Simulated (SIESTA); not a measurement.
## NiO2 under changes of volume

One of the cells (10.348 Å³/atom); the others are scaled copies at fixed shape and fractional positions:

```xyz
3
Lattice="2.4377 -1.4070 0.0000 2.4377 1.4070 0.0000 -1.6073 0.0000 4.5253" Properties=species:S:1:pos:R:3 pbc="T T T"
Ni    0.0000    0.0000    0.0000
O     0.0413    0.0000    3.4800
O     3.2268    0.0000    1.0453
```

| Quantity | Value |
| --- | --- |
| Program | SIESTA 5.4.2 |
| Functional | LDA |
| Potentials or basis | PseudoDojo 0.4 standard (LDA files) |
| Basis | DZP (energy shift 0.003 Ry; two zetas on semicore shells) |
| Grid cutoff | 800 Ry |
| Energy shift | 0.003 Ry |
| k mesh | 8 × 8 × 4 |
| Occupations | fermi-dirac, width 0.05 eV |
| Spin | collinear spin, ferromagnetic start |
| Starting moments | [1.0, 0.0, 0.0] μB |

```tsv
volume (Å³/atom)	energy over the lowest point (meV/atom)	pressure (GPa)	gap on the mesh (eV)	largest force (eV/Å)
9.727	0.00	-12.3	0.64	1.438
9.934	?	?	?	?
10.141	41.42	-19.4	0.60	1.885
10.348	68.45	-22.3	0.58	2.080
10.555	98.97	-24.9	0.57	2.258
10.762	132.55	-27.1	0.55	2.418
10.969	168.85	-29.0	0.54	2.566
```

What does the run at 9.934 Å³/atom give?

Energy over the lowest point 18.41 meV/atom; pressure -16.1 GPa; gap on the mesh 0.62 eV; largest force 1.671 eV/Å.

Worked out: A Birch-Murnaghan fit of order 3 (a polynomial in V^(-2/3)) to the other rows has no minimum within the range. It gives 18.43 meV/atom at 9.934 Å³/atom, against the run's 18.41, and -dE/dV = -16.1 GPa, against -16.1. A straight line through the other rows of the gap, of slope -0.836 eV per unit of ln V, gives 0.62 eV, against the run's 0.62.

Energies are extrapolated to zero smearing.

Caveats: short orbitals over semicore shells can move pressures by several GPa; the basis of atomic orbitals isn't converged, which shifts pressures, moduli and gaps; forces of over 1 eV/Å show positions far from the minimum, so gaps and moduli don't describe the material at rest.

A mesh can miss the band edges.

Time and hardware: 7 timed runs behind this (LDA single point; inputs of 3 atoms) needed 46 to 60 s of wall time each (median 57 s), on one thread of Arm Neoverse V2. Launch command of the longest: `siesta < NiO2.fdf > NiO2.out 2>&1`. The hosts were shared, so the times are rough.
